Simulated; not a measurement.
Runs of the program on LaNiC2. Symmetry: Amm2, No. 38, orthorhombic system. Conventional cell: a = 3.997 Å, b = 4.539 Å, c = 6.119 Å, α = 90.00°, β = 90.00°, γ = 90.00°. La (site symmetry mm2) is surrounded by 8 C at 2.80 to 2.83 Å and 6 Ni at 3.10 to 3.11 Å. Around Ni (site symmetry mm2) lie 4 C at 1.97 to 2.02 Å. C (site symmetry m) has 1 C at 1.36 Å as nearest neighbours. The cell is a database's computed one.

| task | level | potentials or basis | U | k mesh | cutoff (eV) | points for each segment of the path | hubbard projectors | double counting | mesh quality | gap on the mesh (eV) | pressure (GPa) | moment (μB) | V0 of scaled cells (Å³/atom) | B0 (GPa) | largest force (eV/Å) |
| --- | --- | --- | --- | --- | --- | --- | --- | --- | --- | --- | --- | --- | --- | --- | --- |
| single point | PBE | built-in PAW | - | 4 × 4 × 4 | 420 | - | - | - | coarse | none | 1.6 | 0.00 | - | - | 0.14 |
| equation of state | PBE | built-in PAW | - | 7 × 7 × 7 | 420 | - | - | - | not flagged | - | - | - | 14.01 | (c) | - |
| band structure | PBE | PseudoDojo standard (PBE files) | - | 7 × 7 × 7 | 1497 | 14 | - | - | not flagged | none | 1.5 | 0.00 | - | - | (a) |
| equation of state | BLYP | built-in PAW | - | 7 × 7 × 7 | 420 | - | - | - | not flagged | - | - | - | 14.58 | 141 | - |
| band structure | PBEsol+U | built-in PAW | La f U = 6 eV, Ni d U = 5.3 eV | 7 × 7 × 7 | 420 | 14 | ortho-atomic (the default) | fll (the default) | not flagged | none | -0.7 | 0.00 | - | - | (b) |

Alike in all rows: spin collinear, ferromagnetic start; cell as given; smearing fermi-dirac 0.05 eV.

Question: Estimate the missing entries.

Answer: (a) 0.12; (b) 0.24; (c) 154.

Caveats: some runs use coarse meshes; the starting moments weren't kept (some runs); the cell was scaled at fixed shape and fractional positions, which overstates the stiffness of a crystal with free parameters, most of all of layers and chains (some runs); spin-orbit coupling is left out, which moves the levels of the heavy elements (some runs); the potentials were made for another functional, which shifts forces and pressure (some runs); the magnetic or orbital state may not be the lowest (some runs); the PAW data sets come from PBE, with cores solved anew for the run's functional, which leaves a small shift of forces and pressure (some runs); the U is typed as a test and isn't derived for this compound (some runs).

A k mesh can miss the band edges, and the runs leave out spin-orbit coupling on La.

A gap of «none» marks a metal or a gap under the smearing width.

Wall time of the runs with 4 atoms in the input: PBE single point, 11 s; PBEsol+U band structure, 86 s; BLYP equation of state, 3.7 min; PBE equation of state, 3.9 min; PBE band structure, 6 min. They ran on 2 threads of AMD EPYC (Zen 3). Launch command of the longest: `dft run input.yaml --threads 2 --pin off --max-ram 5120MiB --backend cpu --events-out ev --progress --plain --runs-dir out`. Each time covers all that its run computed. The hosts were shared, and the program was a development build.
